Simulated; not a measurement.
## Stationary points along a deformation path in HfS

Level of theory: DFT LDA, scalar-relativistic, plane waves, PAW. Settings: plane waves to 420 eV, k-mesh 18×18×16 (Γ-centred), Gaussian smearing 0.15 eV. Spin–orbit coupling is left out, which can shift energies with elements as heavy as these. No spin polarisation. Energies are free energies at this smearing, counted from the undisturbed cell; pressure is positive in compression.

The starting cell (as given, not relaxed at this level; it stands at -7.1 GPa, and it needn't be the usual structure):

```yaml
crystal:
  lattice:
    - [3.38520, 0.00000, 0.00000]
    - [-1.69260, 2.93167, 0.00000]
    - [0.00000, 0.00000, 3.42924]
  atoms:
    - { symbol: Hf, position: [0.00000, 0.00000, 0.00000] }
    - { symbol: S, position: [0.66667, 0.33333, 0.50000] }
```

At fixed volume and fractional coordinates, lengths along (0.000, 0.000, 1.000) are scaled against those across it; ρ is that ratio over its starting value. V = 17.016 Å³/atom. Δσ is the stress along the axis less the mean stress across it (compression positive).

```csv
ρ,ΔE (meV/atom),Δσ (GPa),space group
0.850,150.2,29.13,P-6m2
0.920,34.1,12.96,P-6m2
1.000,0.0,-1.00,P-6m2
1.100,56.6,-16.14,P-6m2
1.200,204.3,-32.08,P-6m2
```

Task: How does the stress give the slope of the energy, and where is the energy stationary?

Result: Along the path d ln(length) is 2/3 d ln ρ on the axis and −1/3 d ln ρ across it, so dE/d ln ρ = −(2/3) V Δσ: the energy falls with ρ where Δσ is positive. Δσ vanishes or changes sign between ρ = 0.920 and 1.000, a minimum (near 0.99 by linear interpolation). Pairs of stationary points between two samples would go unseen, and could change a minimum read from distant neighbours into a maximum.

Task: Integrate that slope from ρ = 1 to 1.200 by the trapezoid rule.

Result: With V/N in Å³ and 1 eV/Å³ = 160.2 GPa the slopes at ρ = 1.000, 1.100, 1.200 are 71, 1143, 2271 meV/atom per unit of ln ρ. The steps add 57.8 + 148.5 = 206.4 meV/atom, against 204.3 from the energies; the trapezoid rule misses the curvature of the slope within each step.

In a metal these slopes depend on the k mesh and the smearing.

Timing: 5 of the runs behind this (LDA single point; inputs of 2 atoms) took 16 to 21 s of wall time each (median 17 s), on one thread (processor not recorded). The program was a development build.
